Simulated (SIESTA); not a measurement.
Here is a SIESTA 5.4.2 calculation.

File NiBi.fdf:

```
SystemName                      NiBi
SystemLabel                     NiBi
NumberOfSpecies                 2
NumberOfAtoms                   4
%block ChemicalSpeciesLabel
  1  83 Bi
  2  28 Ni
%endblock ChemicalSpeciesLabel
%include structure.fdf

%block kgrid.MonkhorstPack
    8   0   0  0.0
    0   8   0  0.0
    0   0   5  0.0
%endblock kgrid.MonkhorstPack
XC.Functional                   GGA
XC.Authors                      PBE
PAO.BasisSize                   DZP
PAO.EnergyShift                 0.003 Ry
Mesh.Cutoff                     800 Ry
Spin                            polarized
%block DM.InitSpin
    1   0.000
    2   0.000
    3   1.000
    4   1.000
%endblock DM.InitSpin
OccupationFunction              FD
ElectronicTemperature           0.05 eV
MaxSCFIterations                200
SCF.MustConverge                false
SCF.Mixer.Method                Pulay
SCF.Mixer.Weight                0.1
SCF.Mixer.History               10
SCF.DM.Tolerance                5.0e-05
SCF.H.Tolerance                 1.0e-03 eV
WriteForces                     true
Charge.Mulliken                 end
%block PAO.Basis
  Bi 4
  n=6 0 2
    5.784 0.000
  n=6 1 2
    8.130 0.000
  n=5 2 2
    3.882 0.000
  n=6 2 1
    8.130
  Ni 5
  n=3 0 2
    2.432 0.000
  n=4 0 2
    7.095 0.000
  n=3 1 2
    2.716 0.000
  n=4 1 1
    7.095
  n=3 2 2
    4.466 0.000
%endblock PAO.Basis
```

The input structure.fdf:

```
LatticeConstant                 1.0 Ang
%block LatticeVectors
     4.1179380196     0.0000000000     0.0000000000
    -2.0589690098     3.5662389362     0.0000000000
     0.0000000000     0.0000000000     5.2438096600
%endblock LatticeVectors
AtomicCoordinatesFormat         Fractional
%block AtomicCoordinatesAndAtomicSpecies
     0.6763880000     0.3408300000     0.7569000000  1  Bi
     0.3443180000     0.6699080000     0.2472460000  1  Bi
     0.0174860000     0.0175280000    -0.0029440000  2  Ni
     0.0033110000    -0.0054470000     0.4997190000  2  Ni
%endblock AtomicCoordinatesAndAtomicSpecies
```

Potentials or basis: PseudoDojo 0.4 standard (PBE files), DZP (energy shift 0.003 Ry; two zetas on semicore shells).

Run with:

```console
$ siesta < NiBi.fdf > NiBi.out 2>&1
```

Task: What does it give for the net moment?

Result: 0.00 μB per cell.

Task: Estimate the band gap on the k mesh.

Result: None (metal or under the smearing width).

Forces on the atoms (eV/Å):
```
Bi   0.060 -0.029 -0.335
Bi  -0.061  0.090  0.229
Ni  -0.028 -0.215  0.132
Ni   0.029  0.155 -0.027
```

Caveat: spin-orbit coupling is left out, which moves the levels of the heavy elements; the basis of atomic orbitals isn't converged, which shifts pressures, moduli and gaps.

The PBE single point behind this (4 atoms in its input) took 4.5 min (wall time) on one thread of Intel Xeon Platinum 8375C (Ice Lake). The host was shared with other jobs.
